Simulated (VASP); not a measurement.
Mg3Ti, 4 atoms in the cell. It takes space group Pmm2 (No. 25, orthorhombic). Conventional cell: a = 3.067 Å, b = 5.050 Å, c = 5.475 Å, α = 90.00°, β = 90.00°, γ = 90.00°. Ti (site symmetry mm2) is surrounded by 2 Ti at 3.07 Å and 10 Mg at 3.07 to 3.15 Å. Around Mg (site symmetry mm2) lie 10 Mg at 3.03 to 3.25 Å and 2 Ti at 3.08 Å. Mg (site symmetry mm2) has 8 Mg at 3.03 to 3.25 Å and 4 Ti at 3.07 Å as nearest neighbours. Mg (site symmetry mm2) has 8 Mg at 3.07 to 3.14 Å and 4 Ti at 3.12 to 3.15 Å as nearest neighbours. The cell comes from a database or a generator and needn't be the stable form of this composition.

- Program: VASP 6.6.1
- Task: single point
- Functional: RPBE
- Potentials or basis: VASP PAW PBE potentials, release 64 (Ti_sv, Mg)
- Cutoff: 520 eV
- k mesh: 9 × 5 × 5
- Occupations: gaussian, width 0.02 eV
- Spin: no spin polarisation
- Further INCAR settings: ALGO = Fast; EDIFF = 1.00e-06

Potentials or basis: VASP PAW PBE potentials, release 64 (Ti_sv, Mg).

Run with:

```sh
$ python run.py
```

Hardware: 1 thread of Intel(R) Xeon(R) 6975P-C (Granite Rapids) (shared host).

**Question.** How long does it take, and how much memory?

**Answer.** Run time: 53 s on 1 thread of Intel(R) Xeon(R) 6975P-C (Granite Rapids), with other jobs on the host, peak memory 0.22 GiB. Counts: scf iterations 34, k points 45.
